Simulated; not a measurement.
# Random displacements in Cu2O

Method: DFT PBEsol, scalar-relativistic, plane waves, PAW. Cutoff 420 eV, Γ-centred 8×8×8 k-points, Gaussian smearing of 0.05 eV. No spin polarisation. Energies are free energies at this smearing, counted from the undisturbed cell; pressure is positive in compression.

Reference structure (relaxed at this level):

```
Cu O
1.0
     4.22235    0.00000    0.00000
     0.00000    4.22235    0.00000
     0.00000    0.00000    4.22235
Cu O
4 2
Cartesian
  1.0556 1.0556 1.0556
  1.0556 3.1668 3.1668
  3.1668 3.1668 1.0556
  3.1668 1.0556 3.1668
  0.0000 0.0000 0.0000
  2.1112 2.1112 2.1112
```

The atoms are displaced (Å, in the unstrained cell):

```
atom ux uy uz
 Cu1   0.395  -0.430  -0.022
 Cu2  -0.168  -0.029   0.217
 Cu3  -0.032  -0.119  -0.221
 Cu4  -0.264   0.541  -0.003
  O5   0.460  -0.171   0.087
  O6  -0.392   0.209  -0.057
```

Strain (Voigt, engineering shear): (0.0187, -0.0013, 0.0002, 0.0122, 0.0017, -0.0090).

Q: What are the energy change, the stress and the forces?

A: ΔE = 963.8 meV/atom; stress (xx, yy, zz, yz, xz, xy; compression positive) (13.11, 33.62, 41.56, 39.42, -5.13, -13.75) GPa; gap on the mesh 0.29 eV.
```csv
atom,Fx (eV/Å),Fy,Fz
Cu1,3.55,4.55,4.07
Cu2,7.12,-14.87,-15.36
Cu3,0.16,0.25,0.53
Cu4,1.12,-0.93,0.67
O5,-12.52,12.39,12.44
O6,0.57,-1.40,-2.34
```

Cost: 1 run of about 1.3 core-minutes, on Oxide Virtual Turin-like Processor (Zen 5) (shared hosts).